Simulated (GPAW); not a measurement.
Wanted: an ASE script for a GPAW 26.7.0 run.

```
Task                : single point
Functional          : PBEsol
Potentials or basis : PAW data sets generated in the run's folder for this functional
Cutoff              : 600 eV
Basis               : pw
k mesh              : 8 × 8 × 8
Occupations         : fermi-dirac, width 0.05 eV
Spin                : no spin polarisation
Hubbard terms       : Hf d U = 8 eV
Maxiter             : 120
Convergence         : default
```

The system is HfN.

```
CELL_PARAMETERS angstrom
0.00000 2.25600 2.25600
2.25600 0.00000 2.25600
2.25600 2.25600 0.00000
ATOMIC_POSITIONS crystal
Hf 0.00000 0.00000 0.00000
N 0.50000 0.50000 0.50000
```

One way to write it, as run:

run.py

```python
from ase.dft.bandgap import bandgap
from ase.io import write
from ase.spacegroup import crystal
from ase.units import GPa
from gpaw import GPAW, PW, setup_paths

setup_paths.insert(0, '.')

# Hf 4a
# N 4b
atoms = crystal(['Hf', 'N'],
                basis=[[0.0, 0.0, 0.0],
                       [0.5, 0.0, 0.0]],
                spacegroup=225, setting=1,  # Fm-3m
                cellpar=[4.512, 4.512, 4.512, 90.0, 90.0, 90.0],
                primitive_cell=True)

calc = GPAW(mode=PW(600),
            xc='PBEsol',
            kpts={'size': (8, 8, 8), 'gamma': True},
            occupations={'name': 'fermi-dirac', 'width': 0.05},
            setups={'Hf': ':d,8.0'},
            nbands=19,
            maxiter=120,
            txt='gpaw.txt')
atoms.calc = calc
energy = atoms.get_potential_energy()
forces = atoms.get_forces()
stress = atoms.get_stress()
calc.write('gs.gpw')
write('result.traj', atoms)
print(f'Energy: {energy:.6f} eV')
print('Forces (eV/A):')
print(forces.round(4))
print('Stress (GPa):', (stress / GPa).round(3))
print('Fermi level:', round(calc.get_fermi_level(), 4), 'eV')
print(f'Gap: {bandgap(calc)[0]:.4f} eV, direct: {bandgap(calc, direct=True)[0]:.4f} eV')
```

Potentials or basis: PAW data sets generated in the run's folder for this functional, pw.

The run is started by

```console
$ gpaw-setup -f PBEsol Hf N
$ OMP_NUM_THREADS=1 python run.py
```

It gave:

```
Pressure               : 28.4 GPa
Band gap on the k mesh : none (metal or under the smearing width)
```

Caveat: the cutoff is short for stress and forces, so pressures can be off by a GPa or more; the pressure on the cell as given is tens of GPa; U without spin polarisation on a metal has little footing.

It took 11 s on 1 thread of Arm Neoverse V2 (shared host), peak memory 0.15 GiB.
